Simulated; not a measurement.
SiO2: the effect of target pressure

Crystal: SiO2.

```
CELL_PARAMETERS angstrom
-2.47729 2.47729 3.65567
2.47729 -2.47729 3.65567
2.47729 2.47729 -3.65567
ATOMIC_POSITIONS crystal
Si 0.75000 0.25000 0.50000
Si 0.00000 0.00000 0.00000
O 0.87500 0.02821 0.65321
O 0.77821 0.12500 0.15321
O 0.97179 0.62500 0.84679
O 0.37500 0.22179 0.34679
```

The cell comes from a database or a generator and needn't be the stable form of this composition.

Alike in all runs:

| Quantity | Value |
| --- | --- |
| Program | unnamed code |
| Task | relaxation of cell and atoms |
| Functional | PBE |
| Potentials or basis | built-in PAW |
| Cutoff | 420 eV (not typed: the program's choice for these potentials) |
| k mesh | 8 × 8 × 8 |
| Occupations | fermi-dirac, width 0.05 eV |
| Spin | no spin polarisation |

Each run relaxes the cell or the atoms first.

| target pressure | relaxed volume (Å³/atom) | gap on the mesh (eV) |
| --- | --- | --- |
| 0 GPa | 15.52 | 5.74 |
| 2 GPa | 14.42 | 5.99 |
| 5 GPa | 13.12 | 6.26 |
| 10 GPa | 11.66 | 6.37 |
| 20 GPa | 9.93 | 6.38 |
| 30 GPa | ? | ? |

Question: What does the run with target pressure 30 GPa give?

Answer: Relaxed volume 9.13 Å³/atom; gap on the mesh 6.45 eV.

Worked out: In Murnaghan's law V^(-B') rises as a straight line in P. The other rows fit best with B' = 2.6, V0 = 15.53 Å³/atom and B0 = 24 GPa, which gives 8.86 Å³/atom at 30 GPa, against the run's 9.13. A parabola through the other rows of the gap on the mesh, of slope -0.112 eV per GPa there, extrapolates to 5.61 eV, against the run's 6.45.

Caveats: the plane-wave basis is chosen anew once the cell has moved, so the energies of steps on either side of that aren't comparable; the volume moved by over 15 % (some runs).

A k mesh can miss the band edges.

Time and hardware: 6 timed runs behind this (PBE cell relaxation; inputs of 6 atoms) took 52 s to 1.9 min of wall time each (median 86 s), on 2 threads of Arm Neoverse V1. Launch command: `dft run input.yaml --threads 2 --pin off --max-ram 5632MiB --backend cpu --events-out ev --progress --plain --runs-dir out`. The hosts were shared, so the times are rough. The program was a development build.
